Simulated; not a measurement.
# HfS2 (P-3m1): settings compared, part 2 of 2

The steps go on from the part before.

## 4. Projected density of states, r2SCAN+D3(BJ)+U

Contents of input.yaml:

```yaml
crystal:
  lattice:
    - [3.63966418, 0.0, 0.0]
    - [-1.81983209, 3.1520416411, 0.0]
    - [0.0, 0.0, 6.05556247]
  atoms:
    - { symbol: Hf, position: [0.0, 0.0, 0.0] }
    - { symbol: S, position: [0.3333333333, 0.6666666667, 0.23604795] }
    - { symbol: S, position: [0.6666666667, 0.3333333333, 0.76395205] }
kpoints:
  mp_grid: { grid: [8, 8, 5] }
  band_path:
    path:
      - [0.0, 0.0, 0.0]
      - [0.5, 0.0, 0.0]
      - [0.3333333333, 0.3333333333, 0.0]
      - [0.0, 0.0, 0.0]
      - [0.0, 0.0, 0.5]
      - [0.5, 0.0, 0.5]
      - [0.3333333333, 0.3333333333, 0.5]
      - [0.0, 0.0, 0.5]
    npoints: 12
scf:
  occupations: { method: tetrahedron }
hamiltonian:
  xc: r2scan
  dispersion: d3bj
  pseudopotentials: { kind: all_electron, lapw: { basis_error: 0.001 } }
  hubbard:
    sites: [{ species: Hf, l: d, u_eff: 5 }]
    double_counting: fll
    projectors: atomic
output:
  forces: true
  stress: true
  eigenvalues: true
  fatbands: true
  dos: { projected: true, de: 0.1, e_range: [-10, 8] }
  populations: true
  hubbard: {}
```

On the command line:

```bash
$ dft run input.yaml --threads 2 --pin off --max-ram 6144MiB --backend cpu --events-out ev --progress --plain --runs-dir out
```

Run time: 39 s. Hardware: 2 threads of Arm Neoverse V1, shared host; peak memory 0.54 GiB.

The run converged. Its results:

```
Free energy             : -432028.1411 eV
Pressure                : 2.4 GPa
Largest force           : 0.197 eV/Å
Band gap on the k mesh  : 2.12 eV, indirect (least direct gap 2.81 eV)
Band gap along the path : 2.10 eV, indirect (least direct gap 2.80 eV)
Loewdin charges         : Hf +0.94; S -0.40 e
```

Forces in eV/Å, atoms in the order of the input:
```
Hf   0.000  0.000  0.000
S    0.000  0.000  0.197
S    0.000  0.000 -0.197
```

Stress tensor (GPa, compression positive):
```
3.38 0.00 0.00
0.00 3.38 0.00
0.00 0.00 0.40
```

Levels at the corners of the path, in eV from the valence-band top:
| point | band 28 | band 29 | band 30 | band 31 | band 32 | band 33 | band 34 | band 35 | band 36 | band 37 |
| --- | --- | --- | --- | --- | --- | --- | --- | --- | --- | --- |
| Γ | -3.35 | -3.35 | -0.08 | -0.08 | -0.07 | 2.83 | 2.83 | 3.58 | 5.69 | 5.69 |
| M | -2.99 | -2.94 | -2.36 | -1.81 | -1.34 | 2.22 | 4.72 | 4.91 | 6.66 | 6.71 |
| K | -3.40 | -3.40 | -2.14 | -2.14 | -1.73 | 3.61 | 4.46 | 4.46 | 5.80 | 5.80 |
| Γ | -3.35 | -3.35 | -0.08 | -0.08 | -0.07 | 2.83 | 2.83 | 3.58 | 5.69 | 5.69 |
| A | -3.33 | -3.13 | -1.63 | -0.17 | -0.17 | 2.80 | 2.80 | 3.82 | 6.00 | 6.00 |
| L | -3.46 | -3.04 | -2.34 | -1.17 | -0.95 | 2.10 | 4.67 | 4.96 | 6.27 | 6.29 |
| H | -3.43 | -3.43 | -2.13 | -2.02 | -2.02 | 3.76 | 4.21 | 4.21 | 6.29 | 6.29 |
| A | -3.33 | -3.13 | -1.63 | -0.17 | -0.17 | 2.80 | 2.80 | 3.82 | 6.00 | 6.00 |

States per cell in windows of 0.5 eV (zero at the valence-band top; states under -8 eV left out):
| from (eV) | total | Hf1 5d | S2 3p | S3 3p | Hf1 6s | S2 3s | S3 3s |
| --- | --- | --- | --- | --- | --- | --- | --- |
| -8.0 | 0.00 | 0.00 | 0.00 | 0.00 | 0.00 | 0.00 | 0.00 |
| -7.5 | 0.00 | 0.00 | 0.00 | 0.00 | 0.00 | 0.00 | 0.00 |
| -7.0 | 0.00 | 0.00 | 0.00 | 0.00 | 0.00 | 0.00 | 0.00 |
| -6.5 | 0.00 | 0.00 | 0.00 | 0.00 | 0.00 | 0.00 | 0.00 |
| -6.0 | 0.00 | 0.00 | 0.00 | 0.00 | 0.00 | 0.00 | 0.00 |
| -5.5 | 0.00 | 0.00 | 0.00 | 0.00 | 0.00 | 0.00 | 0.00 |
| -5.0 | 0.00 | 0.00 | 0.00 | 0.00 | 0.00 | 0.00 | 0.00 |
| -4.5 | 0.66 | 0.10 | 0.22 | 0.22 | 0.10 | 0.01 | 0.01 |
| -4.0 | 1.59 | 0.30 | 0.55 | 0.55 | 0.10 | 0.03 | 0.03 |
| -3.5 | 2.44 | 0.63 | 0.83 | 0.83 | 0.03 | 0.03 | 0.03 |
| -3.0 | 1.31 | 0.34 | 0.45 | 0.45 | 0.02 | 0.02 | 0.02 |
| -2.5 | 1.66 | 0.28 | 0.63 | 0.63 | 0.01 | 0.04 | 0.04 |
| -2.0 | 1.19 | 0.15 | 0.49 | 0.49 | 0.01 | 0.01 | 0.01 |
| -1.5 | 1.60 | 0.12 | 0.71 | 0.71 | 0.01 | 0.01 | 0.01 |
| -1.0 | 1.04 | 0.06 | 0.47 | 0.47 | 0.00 | 0.01 | 0.01 |
| -0.5 | 0.50 | 0.02 | 0.24 | 0.24 | 0.00 | 0.00 | 0.00 |
| 0.0 | 0.01 | 0.00 | 0.00 | 0.00 | 0.00 | 0.00 | 0.00 |
| 0.5 | 0.00 | 0.00 | 0.00 | 0.00 | 0.00 | 0.00 | 0.00 |
| 1.0 | 0.00 | 0.00 | 0.00 | 0.00 | 0.00 | 0.00 | 0.00 |
| 1.5 | 0.00 | 0.00 | 0.00 | 0.00 | 0.00 | 0.00 | 0.00 |
| 2.0 | 0.25 | 0.19 | 0.02 | 0.02 | 0.01 | 0.00 | 0.00 |
| 2.5 | 1.09 | 0.87 | 0.07 | 0.07 | 0.02 | 0.01 | 0.01 |
| 3.0 | 0.89 | 0.73 | 0.05 | 0.05 | 0.01 | 0.00 | 0.00 |
| 3.5 | 0.65 | 0.51 | 0.05 | 0.05 | 0.01 | 0.00 | 0.00 |
| 4.0 | 1.21 | 0.94 | 0.09 | 0.09 | 0.01 | 0.00 | 0.00 |
| 4.5 | 1.92 | 1.52 | 0.10 | 0.10 | 0.09 | 0.01 | 0.01 |
| 5.0 | 0.70 | 0.37 | 0.10 | 0.10 | 0.01 | 0.02 | 0.02 |
| 5.5 | 1.62 | 0.85 | 0.25 | 0.25 | 0.00 | 0.03 | 0.03 |
| 6.0 | 0.78 | 0.37 | 0.10 | 0.10 | 0.01 | 0.02 | 0.02 |
| 6.5 | 0.93 | 0.34 | 0.10 | 0.10 | 0.03 | 0.04 | 0.04 |
| 7.0 | 0.34 | 0.05 | 0.02 | 0.02 | 0.05 | 0.01 | 0.01 |
| 7.5 | 0.90 | 0.10 | 0.05 | 0.05 | 0.13 | 0.03 | 0.03 |

Caveat: the program warned that the printed levels may be off, so bands, gaps and densities of states are rough; U is the effective U less J, on atomic orbitals that reach past the spheres; spin-orbit coupling is left out, which moves the levels of the heavy elements; with tetrahedron occupations forces and stress needn't match the slope of the energy; the dispersion damping was fitted for another functional or another form of the correction.

## 5. Summary

| task | level | spin | U | fixed moment (μB) | cell | cutoff (eV) | start of the occupations | double counting | hubbard projectors | passes for which the start of the occupations is held | moments locked | basis error allowed | gap on the mesh (eV) | pressure (GPa) | largest force (eV/Å) |
| --- | --- | --- | --- | --- | --- | --- | --- | --- | --- | --- | --- | --- | --- | --- | --- |
| single point | PBE+D3(BJ)+U | collinear, ferromagnetic start, moments held on the sites | Hf d U = 1 eV | - | volume scaled by 1.25 | 214 | random | fll | ortho-atomic | 11 | each atom's moment, at its start value | 0.001 eV/atom | 0.38 | - | 1.64 |
| projected density of states | PBE+D3(BJ)+ATM+U | collinear, random start | Hf d U = 6 eV | 1.0 | as given | 276 | hund_eg_first | amf | atomic | - | - | 0.0005 eV/atom | - | 0.7 | 0.35 |
| projected density of states | r2SCAN+D3(BJ)+U | off | Hf d U = 5 eV | - | as given | 255 | auto | fll | atomic | - | - | 0.001 eV/atom | 2.12 | 2.4 | 0.20 |

Alike in all rows: potentials or basis all-electron LAPW, scalar-relativistic; k mesh 8 × 8 × 5; smearing tetrahedron.

Caveats: U is the effective U less J, on atomic orbitals that reach past the spheres; with tetrahedron occupations forces and stress needn't match the slope of the energy; spin-orbit coupling is left out, which moves the levels of the heavy elements (some runs); the program warned that the printed levels may be off, so bands, gaps and densities of states are rough (some runs); the typed start of the occupations wasn't kept (some runs); the SCF stop doesn't bound the stress (some runs); each atom's moment is held at its typed value, so this isn't a free magnetic state (some runs).

Compare energies only between runs with the same functional and basis.

## 6. Against experiment

Step 4. Measured gap of HfS2: 1.96 eV (indirect; quoted in “Stress-Tuned Optical Transitions in Layered 1T-MX2 (M= Hf, Zr, Sn; X= S, Se) Crystals”, 2022, arxiv:2210.12074). This calculation gives 2.10 eV (+0.14 eV). Spin-orbit coupling on Hf is left out. The value is that of r2SCAN+D3(BJ)+U, without temperature or zero-point motion. The cell is a database's relaxed one, not the measured one, which moves gaps too.
